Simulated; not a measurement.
# TlBr under changes of volume

One of the cells (37.328 Å³/atom); the others are scaled copies at fixed shape and fractional positions:

```xyz
2
Lattice="0.0000 3.3420 3.3420 3.3420 0.0000 3.3420 3.3420 3.3420 0.0000" Properties=species:S:1:pos:R:3 pbc="T T T"
Tl    0.0000    0.0000    0.0000
Br    3.3420    3.3420    3.3420
```

The cell comes from a database or a generator and needn't be the stable form of this composition.

```yaml
Program: an electronic-structure code
Functional: PBE
Potentials_or_basis: built-in PAW
Cutoff: "420 eV (not typed: the program's choice for these potentials)"
k_mesh: 7 × 7 × 7
Occupations: fermi-dirac, width 0.05 eV
Spin: no spin polarisation
```

```csv
volume (Å³/atom),energy over the lowest point (meV/atom),pressure (GPa),gap on the mesh (eV)
35.088,?,?,?
35.835,13.91,1.6,2.31
36.582,7.58,1.1,2.38
37.328,3.29,0.7,2.43
38.075,0.83,0.3,2.49
38.821,0.00,0.0,2.54
39.568,0.60,-0.3,2.58
```

**Question.** What does the run at 35.088 Å³/atom give?

**Answer.** Energy over the lowest point 22.55 meV/atom; pressure 2.1 GPa; gap on the mesh 2.25 eV.

Worked out: A Birch-Murnaghan fit of order 3 (a polynomial in V^(-2/3)) to the other rows has its minimum at 38.87 Å³/atom with B0 = V·E''(V) = 16.0 GPa and B' = 5.1. It gives 22.56 meV/atom at 35.088 Å³/atom, against the run's 22.55, and -dE/dV = 2.1 GPa, against 2.1. A straight line through the other rows of the gap, of slope 2.73 eV per unit of ln V (its deformation potential), extrapolates to 2.26 eV, against the run's 2.25.

Energies are extrapolated to zero smearing.

Caveats: odd divisions of the mesh miss points on the zone boundary, where band edges often lie, so the gap on the mesh can be too wide; spin-orbit coupling is left out, which as a rule narrows the gap of such compounds by several tenths of an eV.

A mesh can miss the band edges.

Time and hardware: 7 timed runs behind this (PBE single point; inputs of 2 atoms) took 0.86 to 0.99 s of wall time each (median 0.92 s), on 2 threads of Arm Neoverse V1. Launch command: `dft run input.yaml --threads 2 --pin off --max-ram 5120MiB --backend cpu --events-out ev --progress --plain --runs-dir out`. The hosts were shared, and the program was a development build.
